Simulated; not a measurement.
Input for the program (plane-wave DFT), LiAg:

```yaml
crystal:
  lattice:
    - [3.12274033, 0.0, 0.0]
    - [0.0, 3.12274033, 0.0]
    - [0.0, 0.0, 3.12274033]
  atoms:
    - { symbol: Li, position: [0.5, 0.5, 0.5] }
    - { symbol: Ag, position: [0.0, 0.0, 0.0] }
total_charge: -0.5
basis:
  ecutwfc: 420
kpoints:
  mp_grid: { grid: [6, 6, 6] }
hamiltonian:
  xc: pbe
scf:
  occupations: { method: methfessel_paxton, width: 0.29 }
output:
  forces: true
  stress: true
  eigenvalues: true
```

Command:

```bash
dft run input.yaml --threads 1 --pin off --max-ram 1331MiB --backend cpu --events-out ev --progress --plain --runs-dir out
```

Output, shortened (HF is the Harris–Foulkes energy, dr2 the density residual in eV):

```text
Pseudopotential: Li, paw, valence charge 3, recommended cutoff 420 eV (normal)
Pseudopotential: Ag, paw, valence charge 19, recommended cutoff 420 eV (normal)
Crystal: 2 atoms, lattice volume = 30.451 Å³
Basis set: ecut = 420 eV, 619 PW (Γ), exchange–correlation on 48×48×48 points (8 copies of the dense FFT grid, shifted against one another)
Bands: 16, of which v1, the nominal top of the filled ones, is band 11 counted from 1 (10 counted from 0)
Symmetry: 48 space group operations
Space group: Pm-3m (ITA 221), of the structure as read, at distance tolerance 3.1e-5 Å
k-points: 20 of 216
Initial density: superposition of atomic densities (neutral atoms scaled as one to the charged cell's electrons: chi_scale 0, normalization atom), corrected by the library's trained network
SCF iter   1: HF=-7792.416182 eV  Δρ=1.71e-1  dr2=9.66e0
SCF iter   2: HF=-7790.328076 eV  S|Δr|=    0.00e0  Δρ=3.29e-2  dr2=5.39e-1
SCF iter   3: HF=-7790.190749 eV  S|Δr|=    0.00e0  Δρ=8.37e-3  dr2=3.75e-2
SCF iter   4: HF=-7790.178646 eV  S|Δr|=    0.00e0  Δρ=7.12e-4  dr2=1.20e-4
SCF iter   5: HF=-7790.178659 eV  S|Δr|=    0.00e0  Δρ=6.11e-5  dr2=5.30e-7
SCF iter   6: HF=-7790.178643 eV  S|Δr|=    0.00e0  Δρ=4.55e-6  dr2=5.33e-9
SCF iter   7: F=-7790.178643 eV  HF=-7790.178643 eV  S|Δr|=    0.00e0  Δρ=7.53e-7  dr2=2.17e-10
SCF 1 converged in 7 iterations: F = -7790.178643 eV  dr2 = 2.17e-10
SCF converged after 7 iterations
Stability not checked: this state was not tested for a lower state beside it, because cold or Methfessel-Paxton smearing, or corrected tetrahedra, fill the levels in a way that the test cannot read (fill_not_monotonic; see scf.lower_state_search)
Free energy (F): -7790.178643 eV
E sigma→0 (E₀):  -7790.177265 eV
Entropy (-TS):   -0.005510 eV (-2.755 meV/atom)
Fermi energy:    11.382870 eV
--- Forces (eV/Å), atoms counted from 1 ---
  atom   1  Li     0.00000000     0.00000000    -0.00000000
  atom   2  Ag    -0.00000000    -0.00000000    -0.00000000
--- Stress (GPa, compression-positive) ---
       -7.295972      -0.000000       0.000000
        0.000000      -7.295972       0.000000
        0.000000       0.000000      -7.295972
  P = ⅓ Tr σ = -7.2960 GPa (-72.960 kbar)
```

These settings were drawn at random to show what each does; none of the numbers is a converged property of the crystal. The charged cell sits in a uniform compensating background.

Timing: of two timed runs behind this (PBE single point; inputs of 2 atoms), the shorter took 1.8 s of wall time and the longer 3.1 s, on one thread (processor not recorded). The program was a development build.
